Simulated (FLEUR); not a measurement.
# GaP (P6_3mc) in FLEUR: further runs

The runs below take GaP through equation of state, band structure, with PBEsol.

Everything below comes from runs of FLEUR MaX-R8.1 (later development tree). Logs are shortened: lines on timing, memory, paths and dates and some standing lists are left out, and cuts for length are marked.

## (1) The crystal as given

The structure is hexagonal, space group P6_3mc (No. 186). Conventional cell: a = 3.842 Å, b = 3.842 Å, c = 6.333 Å, α = 90.00°, β = 90.00°, γ = 120.00°. Around Ga (site symmetry 3m) lie 4 P at 2.36 to 2.37 Å. P (site symmetry 3m) has 4 Ga at 2.36 to 2.37 Å as nearest neighbours.

Measurements of this composition are mostly on another form, of space group No. 216.

## (2) Equation of state, PBEsol, 19.02 Å³/atom (volume scaled by 0.94)

Contents of inp.xml:

```xml
<?xml version="1.0" encoding="UTF-8" standalone="no"?>
<fleurInput fleurInputVersion="0.39">
   <comment>
      GaP                                                                                                 
   </comment>
   <calculationSetup>
      <cutoffs Kmax="5.21" Gmax="16.2" GmaxXC="16.2" numbands="0"/>
      <scfLoop itmax="60" minDistance="0.00001" maxIterBroyd="15" imix="Anderson" alpha="0.05" precondParam="0.0" spinf="2.0" sdNocoIR="T"/>
      <coreElectrons ctail="T" frcor="F" kcrel="0" coretail_lmax="0"/>
      <xcFunctional name="PBEs" relativisticCorrections="F"/>
      <magnetism jspins="1"/>
      <soc l_soc="F" theta="0.0" phi="0.0" spav="F"/>
      <expertModes spex="0" secvar="F"/>
      <geometryOptimization l_f="F" forcealpha="1.0" forcemix="BFGS" epsdisp="0.00001" epsforce="0.00001"/>
      <ldaU l_linMix="F" mixParam="0.05" spinf="1.0"/>
   </calculationSetup>
   <cell>
      <bzIntegration valenceElectrons="64.0" mode="hist" fermiSmearingEnergy="0.00183747">
         <kPointListSelection listName="default-1"/>
         <!-- k-points included here -->
         <xi:include xmlns:xi="http://www.w3.org/2001/XInclude" href="kpts.xml"> </xi:include>
      </bzIntegration>
      <!-- symmetry operations included here -->
      <xi:include xmlns:xi="http://www.w3.org/2001/XInclude" href="sym.xml"> </xi:include>
      <bulkLattice scale="0.9795861087">
         <bravaisMatrix>
            <row-1>    7.2597965395977928     0.0000000000000000     0.0000000000000000</row-1>
            <row-2>   -3.6298982697988964     6.2871682296698230     0.0000000000000000</row-2>
            <row-3>    0.0000000000000000     0.0000000000000000    11.9675084252153958</row-3>
         </bravaisMatrix>
      </bulkLattice>
   </cell>
   <atomSpecies>
      <species name="Gallium (Ga)" element="Ga" atomicNumber="31">
         <mtSphere radius="2.13" gridPoints="725" logIncrement="0.017"/>
         <atomicCutoffs lmax="9" lnonsphr="9"/>
         <electronConfig flipSpins="F">
            <coreConfig>(1s1/2) (2s1/2) (2p1/2) (2p3/2)</coreConfig>
            <valenceConfig>(3s1/2) (3p1/2) (3p3/2) (4s1/2) (3d3/2) (3d5/2) (4p1/2) (4p3/2)</valenceConfig>
            <stateOccupation state="(4p1/2)" spinUp="0.166667" spinDown="0.166667"/>
            <stateOccupation state="(4p3/2)" spinUp="0.333333" spinDown="0.333333"/>
         </electronConfig>
         <energyParameters s="4" p="4" d="3" f="4"/>
         <lo type="SCLO" l="0" n="3" eDeriv="0"/>
         <lo type="SCLO" l="1" n="3" eDeriv="0"/>
         <lo type="SCLO" l="1" n="3" eDeriv="1"/>
         <lo type="HELO" l="2" n="4" eDeriv="0"/>
         <lo type="HELO" l="2" n="4" eDeriv="1"/>
         <lo type="SCLO" l="3" n="4" eDeriv="2"/>
      </species>
      <species name="Phosphorous (P)" element="P" atomicNumber="15">
         <mtSphere radius="1.88" gridPoints="639" logIncrement="0.018"/>
         <atomicCutoffs lmax="8" lnonsphr="8"/>
         <electronConfig flipSpins="F">
            <coreConfig>(1s1/2) (2s1/2)</coreConfig>
            <valenceConfig>(2p1/2) (2p3/2) (3s1/2) (3p1/2) (3p3/2)</valenceConfig>
            <stateOccupation state="(3p1/2)" spinUp="0.500000" spinDown="0.500000"/>
            <stateOccupation state="(3p3/2)" spinUp="1.000000" spinDown="1.000000"/>
         </electronConfig>
         <energyParameters s="3" p="3" d="3" f="4"/>
         <lo type="SCLO" l="1" n="2" eDeriv="0"/>
         <lo type="SCLO" l="0" n="3" eDeriv="2"/>
         <lo type="SCLO" l="2" n="3" eDeriv="2"/>
         <lo type="SCLO" l="3" n="4" eDeriv="2"/>
      </species>
   </atomSpecies>
   <atomGroups>
      <atomGroup species="Gallium (Ga)">
         <relPos label="                   1">1.000/3.000 -1.000/3.000 .0000544900</relPos>
         <relPos label="                   2">-1.000/3.000 1.000/3.000 -.4999455100</relPos>
         <force calculate="T" relaxXYZ="TTT"/>
      </atomGroup>
      <atomGroup species="Phosphorous (P)">
         <relPos label="                   3">1.000/3.000 -1.000/3.000 .3739455100</relPos>
         <relPos label="                   4">-1.000/3.000 1.000/3.000 -.1260544900</relPos>
         <force calculate="T" relaxXYZ="TTT"/>
      </atomGroup>
   </atomGroups>
   <output dos="F" band="F" slice="F">
      <checks vchk="F" cdinf="F"/>
      <bandDOS minEnergy="-.5*Htr" maxEnergy="0.5*Htr" sigma="0.015" storeEVData="T"/>
      <vacuumDOS vacdos="F" integ="F" star="F" nstars="0" locx1="0.0" locy1="0.0" locx2="0.0" locy2="0.0" nstm="0" tworkf="0.0"/>
      <unfoldingBand unfoldBand="F" supercellX="1" supercellY="1" supercellZ="1"/>
      <plotting iplot="0" polar="F">
         <plot TwoD="T" vec1="  1.0  0.0  0.0" vec2="  0.0  1.0  0.0" vec3="  0.0  0.0  1.0" zero="  0.0  0.0  0.0" file="plot"/>
      </plotting>
      <chargeDensitySlicing numkpt="0" minEigenval="0.0" maxEigenval="0.0" nnne="0" pallst="F"/>
      <specialOutput eonly="F"/>
      <moessbauerParams electricFieldGradient="T" isomerShift="T" coreHyperfine="T" valenceHyperfine="T"/>
      <magneticCircularDichroism mcd="F" energyLo="-10.0" energyUp="0.0"/>
   </output>
  <!-- We include the file relax.xml here to enable relaxations (see documentation) -->
  <xi:include xmlns:xi="http://www.w3.org/2001/XInclude" href="relax.xml"> <xi:fallback/> </xi:include>
</fleurInput>
```

Potentials or basis: all-electron, FLAPW.

Launch:

```sh
> inpgen -f crystal.txt -profile fastHighL
> # inp.xml edited to the form shown
> mpirun -n 4 fleur_MPI -pe_per_kpt 1
```

Output:

```text
Welcome to FLEUR        (www.flapw.de)
      MaX-Release 8.1          (www.max-centre.eu)

 ========== k-point set info ==========
 Selected k-point list: default-1
 k-point list type: mesh
 8 x 8 x 4
 Number of k points: 30

 ------------Calculation Setup---------------------------
 Number of MPI-tasks      :            4
 Number of PE/node        :            4
 Number of OMP-threads    :            1
 Using exactly            1  PE per kpt
 k-points in parallel     :            4
 pe's per k-point         :            1
 No of k-point loops      :            7
 Info/Warning             : your k-point parallelism is not fully load-balanced
 Using exactly            1  PE per kpt
 Using exactly            1  PE per kpt
 Using exactly            1  PE per kpt
 Eigenvalue solver        :       lapack
 Number of basis functions:         1412
 Approximate size of matrices (H+S) per k-point:         0.059 GB
 --------------------------------------------------------
 Iteration:     1   Distance:       8.81809443 me/bohr^3
 Iteration:     2   Distance:       8.05424002 me/bohr^3
 Iteration:     3   Distance:       4.39012879 me/bohr^3
 Iteration:     4   Distance:       1.38357979 me/bohr^3
 Iteration:     5   Distance:       1.12719630 me/bohr^3
 Iteration:     6   Distance:       0.26158842 me/bohr^3
 Iteration:     7   Distance:       0.16250973 me/bohr^3
 Iteration:     8   Distance:       0.03366113 me/bohr^3
 Iteration:     9   Distance:       0.00804853 me/bohr^3
 Iteration:    10   Distance:       0.00359020 me/bohr^3
 Iteration:    11   Distance:       0.00134588 me/bohr^3
 Iteration:    12   Distance:       0.00046967 me/bohr^3
 Iteration:    13   Distance:       0.00013070 me/bohr^3
 Iteration:    14   Distance:       0.00003438 me/bohr^3
 Iteration:    15   Distance:       0.00003453 me/bohr^3
 Iteration:    16   Distance:       0.00003004 me/bohr^3
 Iteration:    17   Distance:       0.00001418 me/bohr^3
 Iteration:    18   Distance:       0.00000338 me/bohr^3

 ********************************************************************
 Run finished successfully
 Stop message:
   all done
 ********************************************************************
```

It took 2.7 min on 4 MPI ranks of Intel Xeon 6975P-C (Granite Rapids), shared host.

What came out:

```
Free energy                                           : -124312.7439 eV
Band gap on the k mesh                                : 1.32 eV, indirect (least direct gap 1.43 eV)
Valence electrons inside the program's atomic spheres : Ga 19.21; P 8.44 (radii Ga 2.13, P 1.88 bohr)
```

## (3) Equation of state, PBEsol, 19.43 Å³/atom (volume scaled by 0.96)

inp.xml, as its differences from that of step 2:

```diff
@@ -24,3 +24,3 @@
       <xi:include xmlns:xi="http://www.w3.org/2001/XInclude" href="sym.xml"> </xi:include>
-      <bulkLattice scale="0.9795861087">
+      <bulkLattice scale="0.9864848297">
          <bravaisMatrix>
```

Potentials or basis: all-electron, FLAPW.

Launch:

```sh
> inpgen -f crystal.txt -profile fastHighL
> # inp.xml edited to the form shown
> mpirun -n 4 fleur_MPI -pe_per_kpt 1
```

Wall time 2.9 min (4 MPI ranks of Intel Xeon 6975P-C (Granite Rapids), shared host).

The run converged. Its results:

```yaml
Free_energy: -124312.7859 eV
Band_gap_on_the_k_mesh: 1.35 eV, indirect (least direct gap 1.38 eV)
Valence_electrons_inside_the_program's_atomic_spheres: Ga 19.19; P 8.43 (radii Ga 2.13, P 1.88 bohr)
```

## (4) Equation of state, PBEsol, 19.83 Å³/atom (volume scaled by 0.98)

inp.xml, as its differences from that of step 3:

```diff
@@ -24,3 +24,3 @@
       <xi:include xmlns:xi="http://www.w3.org/2001/XInclude" href="sym.xml"> </xi:include>
-      <bulkLattice scale="0.9864848297">
+      <bulkLattice scale="0.9932883884">
          <bravaisMatrix>
```

Launch:

```sh
> inpgen -f crystal.txt -profile fastHighL
> # inp.xml edited to the form shown
> mpirun -n 4 fleur_MPI -pe_per_kpt 1
```

Run time: 3 min. Hardware: 4 MPI ranks of Intel Xeon 6975P-C (Granite Rapids), shared host.

Results (log left out):

```yaml
Free_energy: -124312.8071 eV
Band_gap_on_the_k_mesh: 1.33 eV, direct
Valence_electrons_inside_the_program's_atomic_spheres: Ga 19.17; P 8.42 (radii Ga 2.13, P 1.88 bohr)
```

## (5) Equation of state, PBEsol, 20.24 Å³/atom

inp.xml, as its differences from that of step 4:

```diff
@@ -24,3 +24,3 @@
       <xi:include xmlns:xi="http://www.w3.org/2001/XInclude" href="sym.xml"> </xi:include>
-      <bulkLattice scale="0.9932883884">
+      <bulkLattice scale="1.0000000000">
          <bravaisMatrix>
```

Launch:

```sh
> inpgen -f crystal.txt -profile fastHighL
> # inp.xml edited to the form shown
> mpirun -n 4 fleur_MPI -pe_per_kpt 1
```

Wall time 3.1 min (4 MPI ranks of Intel Xeon 6975P-C (Granite Rapids), shared host).

It converged, with:

```yaml
Free_energy: -124312.8098 eV
Band_gap_on_the_k_mesh: 1.28 eV, direct
Valence_electrons_inside_the_program's_atomic_spheres: Ga 19.15; P 8.41 (radii Ga 2.13, P 1.88 bohr)
```

## (6) Equation of state, PBEsol, 20.64 Å³/atom (volume scaled by 1.02)

inp.xml, as its differences from that of step 5:

```diff
@@ -24,3 +24,3 @@
       <xi:include xmlns:xi="http://www.w3.org/2001/XInclude" href="sym.xml"> </xi:include>
-      <bulkLattice scale="1.0000000000">
+      <bulkLattice scale="1.0066227096">
          <bravaisMatrix>
```

Potentials or basis: all-electron, FLAPW.

Launch:

```sh
> inpgen -f crystal.txt -profile fastHighL
> # inp.xml edited to the form shown
> mpirun -n 4 fleur_MPI -pe_per_kpt 1
```

It took 3.2 min on 4 MPI ranks of Intel Xeon 6975P-C (Granite Rapids), shared host.

It converged, with:

```yaml
Free_energy: -124312.7959 eV
Band_gap_on_the_k_mesh: 1.23 eV, direct
Valence_electrons_inside_the_program's_atomic_spheres: Ga 19.13; P 8.39 (radii Ga 2.13, P 1.88 bohr)
```

## (7) Equation of state, PBEsol, 21.05 Å³/atom (volume scaled by 1.04)

inp.xml, as its differences from that of step 6:

```diff
@@ -24,3 +24,3 @@
       <xi:include xmlns:xi="http://www.w3.org/2001/XInclude" href="sym.xml"> </xi:include>
-      <bulkLattice scale="1.0066227096">
+      <bulkLattice scale="1.0131594038">
          <bravaisMatrix>
```

Launch:

```sh
> inpgen -f crystal.txt -profile fastHighL
> # inp.xml edited to the form shown
> mpirun -n 4 fleur_MPI -pe_per_kpt 1
```

Wall time 3.2 min (4 MPI ranks of Intel Xeon 6975P-C (Granite Rapids), shared host).

It converged, with:

```yaml
Free_energy: -124312.7671 eV
Band_gap_on_the_k_mesh: 1.18 eV, direct
Valence_electrons_inside_the_program's_atomic_spheres: Ga 19.11; P 8.38 (radii Ga 2.13, P 1.88 bohr)
```

## (8) Equation of state, PBEsol, 21.45 Å³/atom (volume scaled by 1.06)

inp.xml, as its differences from that of step 7:

```diff
@@ -24,3 +24,3 @@
       <xi:include xmlns:xi="http://www.w3.org/2001/XInclude" href="sym.xml"> </xi:include>
-      <bulkLattice scale="1.0131594038">
+      <bulkLattice scale="1.0196128224">
          <bravaisMatrix>
```

Launch:

```sh
> inpgen -f crystal.txt -profile fastHighL
> # inp.xml edited to the form shown
> mpirun -n 4 fleur_MPI -pe_per_kpt 1
```

Run time: 3.4 min. Hardware: 4 MPI ranks of Intel Xeon 6975P-C (Granite Rapids), shared host.

Results (log left out):

```
Free energy                                           : -124312.7250 eV
Band gap on the k mesh                                : 1.13 eV, direct
Valence electrons inside the program's atomic spheres : Ga 19.10; P 8.37 (radii Ga 2.13, P 1.88 bohr)
```

## (9) Equation of state, PBEsol

Potentials or basis: all-electron, FLAPW.

No new run: the results of the series are fitted here.

Results:

```yaml
Equilibrium_volume: 20.09 Å³/atom
Bulk_modulus_at_fixed_shape_and_positions: 85 GPa
Pressure_derivative_of_the_bulk_modulus: 4.5
```

Energy against volume, from the lowest point:
```csv
volume (Å³/atom),energy (meV/atom)
19.022,16.48
19.427,5.99
19.831,0.68
20.236,0.00
20.641,3.48
21.046,10.68
21.450,21.21
```

Caveat: the cell was scaled at fixed shape and fractional positions, which overstates the stiffness of a crystal with free parameters, most of all of layers and chains.

## (10) Band structure, PBEsol

Changes to inp.xml since step 8:

```diff
@@ -6,3 +6,3 @@
    <calculationSetup>
-      <cutoffs Kmax="5.21" Gmax="16.2" GmaxXC="16.2" numbands="0"/>
+      <cutoffs Kmax="5.08" Gmax="15.7" GmaxXC="15.7" numbands="0"/>
       <scfLoop itmax="60" minDistance="0.00001" maxIterBroyd="15" imix="Anderson" alpha="0.05" precondParam="0.0" spinf="2.0" sdNocoIR="T"/>
@@ -24,3 +24,3 @@
       <xi:include xmlns:xi="http://www.w3.org/2001/XInclude" href="sym.xml"> </xi:include>
-      <bulkLattice scale="1.0196128224">
+      <bulkLattice scale="1.0">
          <bravaisMatrix>
@@ -34,3 +34,3 @@
       <species name="Gallium (Ga)" element="Ga" atomicNumber="31">
-         <mtSphere radius="2.13" gridPoints="725" logIncrement="0.017"/>
+         <mtSphere radius="2.19" gridPoints="725" logIncrement="0.017"/>
          <atomicCutoffs lmax="9" lnonsphr="9"/>
@@ -51,3 +51,3 @@
       <species name="Phosphorous (P)" element="P" atomicNumber="15">
-         <mtSphere radius="1.88" gridPoints="639" logIncrement="0.018"/>
+         <mtSphere radius="1.93" gridPoints="639" logIncrement="0.018"/>
          <atomicCutoffs lmax="8" lnonsphr="8"/>
```

Contents of crystal.txt:

```
GaP
&input cartesian=F /
3.8417188846  0.0000000000  0.0000000000
-1.9208594423  3.3270261483  0.0000000000
0.0000000000  0.0000000000  6.3329327300
1.8897261246
1.0 1.0 1.0

4
31 0.3333333334  0.6666666668  0.0000544900
31 0.6666666668  0.3333333334  0.5000544900
15 0.3333333334  0.6666666668  0.3739455100
15 0.6666666668  0.3333333334  0.8739455100

&kpt div1=8 div2=8 div3=4 gamma=T /
```

Contents of inp.xml (bands):

```
<?xml version="1.0" encoding="UTF-8" standalone="no"?>
<fleurInput fleurInputVersion="0.39">
   <comment>
      GaP                                                                                                 
   </comment>
   <calculationSetup>
      <cutoffs Kmax="5.08" Gmax="15.7" GmaxXC="15.7" numbands="0"/>
      <scfLoop itmax="60" minDistance="0.00001" maxIterBroyd="15" imix="Anderson" alpha="0.05" precondParam="0.0" spinf="2.0" sdNocoIR="T"/>
      <coreElectrons ctail="T" frcor="F" kcrel="0" coretail_lmax="0"/>
      <xcFunctional name="PBEs" relativisticCorrections="F"/>
      <magnetism jspins="1"/>
      <soc l_soc="F" theta="0.0" phi="0.0" spav="F"/>
      <expertModes spex="0" secvar="F"/>
      <geometryOptimization l_f="F" forcealpha="1.0" forcemix="BFGS" epsdisp="0.00001" epsforce="0.00001"/>
      <ldaU l_linMix="F" mixParam="0.05" spinf="1.0"/>
   </calculationSetup>
   <cell>
      <bzIntegration valenceElectrons="64.0" mode="hist" fermiSmearingEnergy="0.00183747">
         <kPointListSelection listName="path-1"/>
         <!-- k-points included here -->
         <xi:include xmlns:xi="http://www.w3.org/2001/XInclude" href="kpts.xml"> </xi:include>
      </bzIntegration>
      <!-- symmetry operations included here -->
      <xi:include xmlns:xi="http://www.w3.org/2001/XInclude" href="sym.xml"> </xi:include>
      <bulkLattice scale="1.0">
[... 35 lines left out ...]
         <lo type="SCLO" l="1" n="2" eDeriv="0"/>
         <lo type="SCLO" l="0" n="3" eDeriv="2"/>
         <lo type="SCLO" l="2" n="3" eDeriv="2"/>
         <lo type="SCLO" l="3" n="4" eDeriv="2"/>
      </species>
   </atomSpecies>
   <atomGroups>
      <atomGroup species="Gallium (Ga)">
         <relPos label="                   1">1.000/3.000 -1.000/3.000 .0000544900</relPos>
         <relPos label="                   2">-1.000/3.000 1.000/3.000 -.4999455100</relPos>
         <force calculate="T" relaxXYZ="TTT"/>
      </atomGroup>
      <atomGroup species="Phosphorous (P)">
         <relPos label="                   3">1.000/3.000 -1.000/3.000 .3739455100</relPos>
         <relPos label="                   4">-1.000/3.000 1.000/3.000 -.1260544900</relPos>
         <force calculate="T" relaxXYZ="TTT"/>
      </atomGroup>
   </atomGroups>
   <output dos="F" band="T" slice="F">
      <checks vchk="F" cdinf="F"/>
      <bandDOS minEnergy="-.5*Htr" maxEnergy="0.5*Htr" sigma="0.015" storeEVData="T"/>
      <vacuumDOS vacdos="F" integ="F" star="F" nstars="0" locx1="0.0" locy1="0.0" locx2="0.0" locy2="0.0" nstm="0" tworkf="0.0"/>
      <unfoldingBand unfoldBand="F" supercellX="1" supercellY="1" supercellZ="1"/>
      <plotting iplot="0" polar="F">
         <plot TwoD="T" vec1="  1.0  0.0  0.0" vec2="  0.0  1.0  0.0" vec3="  0.0  0.0  1.0" zero="  0.0  0.0  0.0" file="plot"/>
      </plotting>
      <chargeDensitySlicing numkpt="0" minEigenval="0.0" maxEigenval="0.0" nnne="0" pallst="F"/>
      <specialOutput eonly="F"/>
      <moessbauerParams electricFieldGradient="T" isomerShift="T" coreHyperfine="T" valenceHyperfine="T"/>
      <magneticCircularDichroism mcd="F" energyLo="-10.0" energyUp="0.0"/>
   </output>
  <!-- We include the file relax.xml here to enable relaxations (see documentation) -->
  <xi:include xmlns:xi="http://www.w3.org/2001/XInclude" href="relax.xml"> <xi:fallback/> </xi:include>
</fleurInput>
```

Launch:

```sh
> inpgen -f crystal.txt -profile fastHighL
> # inp.xml edited to the form shown
> mpirun -n 4 fleur_MPI -pe_per_kpt 1
> mpirun -n 4 fleur_MPI -pe_per_kpt 1   # second run, on inp.xml (bands)
```

Run time: 5.9 min. Hardware: 4 MPI ranks of Arm Neoverse V2, shared host.

It converged, with:

```yaml
Free_energy: -124312.8104 eV
Band_gap_on_the_k_mesh: 1.28 eV, direct
Band_gap_along_the_path: 1.28 eV, direct
Valence_electrons_inside_the_program's_atomic_spheres: Ga 19.30; P 8.56 (radii Ga 2.19, P 1.93 bohr)
```

Levels at the corners of the path, in eV from the valence-band top:
| point | band 29 | band 30 | band 31 | band 32 | band 33 | band 34 | band 35 | band 36 |
| --- | --- | --- | --- | --- | --- | --- | --- | --- |
| Γ | -1.26 | -0.19 | 0.00 | 0.00 | 1.28 | 1.76 | 3.58 | 3.58 |
| M | -4.26 | -2.78 | -2.52 | -1.22 | 1.41 | 2.79 | 3.70 | 4.55 |
| K | -4.75 | -3.17 | -3.17 | -2.92 | 2.07 | 4.95 | 4.95 | 6.69 |
| Γ | -1.26 | -0.19 | 0.00 | 0.00 | 1.28 | 1.76 | 3.58 | 3.58 |
| A | -0.71 | -0.71 | -0.71 | -0.71 | 2.06 | 2.06 | 4.35 | 4.35 |
| L | -2.21 | -2.21 | -2.13 | -2.13 | 1.59 | 1.59 | 2.93 | 2.93 |
| H | -4.02 | -4.02 | -1.76 | -1.76 | 2.39 | 2.39 | 4.69 | 4.69 |
| A | -0.71 | -0.71 | -0.71 | -0.71 | 2.06 | 2.06 | 4.35 | 4.35 |
| L | -2.21 | -2.21 | -2.13 | -2.13 | 1.59 | 1.59 | 2.93 | 2.93 |
| M | -4.26 | -2.78 | -2.52 | -1.22 | 1.41 | 2.79 | 3.70 | 4.55 |
| K | -4.75 | -3.17 | -3.17 | -2.92 | 2.07 | 4.95 | 4.95 | 6.69 |
| H | -4.02 | -4.02 | -1.76 | -1.76 | 2.39 | 2.39 | 4.69 | 4.69 |

Core levels (eV from the Fermi level):
```csv
atom,levels
1 Ga,"1s1/2 -10213.8, 2s1/2 -1256.1, 2p1/2 -1111.8, 2p3/2 -1084.2"
2 Ga,"1s1/2 -10213.8, 2s1/2 -1256.1, 2p1/2 -1111.8, 2p3/2 -1084.2"
3 P,"1s1/2 -2073.9, 2s1/2 -167.5"
4 P,"1s1/2 -2073.9, 2s1/2 -167.5"
```

A hybrid or GW would open this gap; PBEsol tends to underestimate it.
